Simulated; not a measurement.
A plane-wave DFT run (scalar-relativistic PAW potentials unless the input names others): input and command.

```yaml
crystal:
  lattice:
    - [0.0, 2.2954151821, 2.2954151821]
    - [2.2741518622, 0.0212633199, 2.2741518622]
    - [2.2741518622, 2.2741518622, 0.0212633199]
  atoms:
    - { symbol: B, position: [0.0, 0.0, 0.0] }
    - { symbol: P, position: [0.75, 0.75, 0.75] }
basis:
  ecutwfc: 420
kpoints:
  mp_grid: { grid: [10, 10, 10] }
hamiltonian:
  xc: pbe
scf:
  occupations: { method: gaussian, width: 0.05 }
  mixing_beta: 0.3
  max_iter: 60
output:
  forces: true
  eigenvalues: true
  stress: true
```

```bash
dft run input.yaml --threads 1 --pin off --max-ram 2560MiB --backend cpu --events-out ev --progress --plain --runs-dir out
```

Problem. What will the program do with this input?

Solution. The program refuses it, because of a keyword of another program (scf.mixing_beta: not typed → 0.3). Without that key it is accepted.

Abridged log:
```
Error: YAML parse error: error: line 17 column 3: unknown field `mixing_beta`, expected one of max_iter, algorithm, n_extra_bands, self_checks, convergence, lower_state_search, omitted_lower_state_checks, lower_solution_reach, mixing, occupations, eigensolver, initial_density, exx
  --> <input>:17:3
   |
15 | scf:
16 |   occupations: { method: gaussian, width: 0.05 }
17 |   mixing_beta: 0.3
   |   ^ unknown field `mixing_beta`, expected one of max_iter, algorithm, n_extra_bands, self_checks, convergence, lower_state_search, omitted_lower_state_checks, lower_solution_reach, mixing, occupations, eigensolver, initial_density, exx
18 |   max_iter: 60
19 | output:
   |
```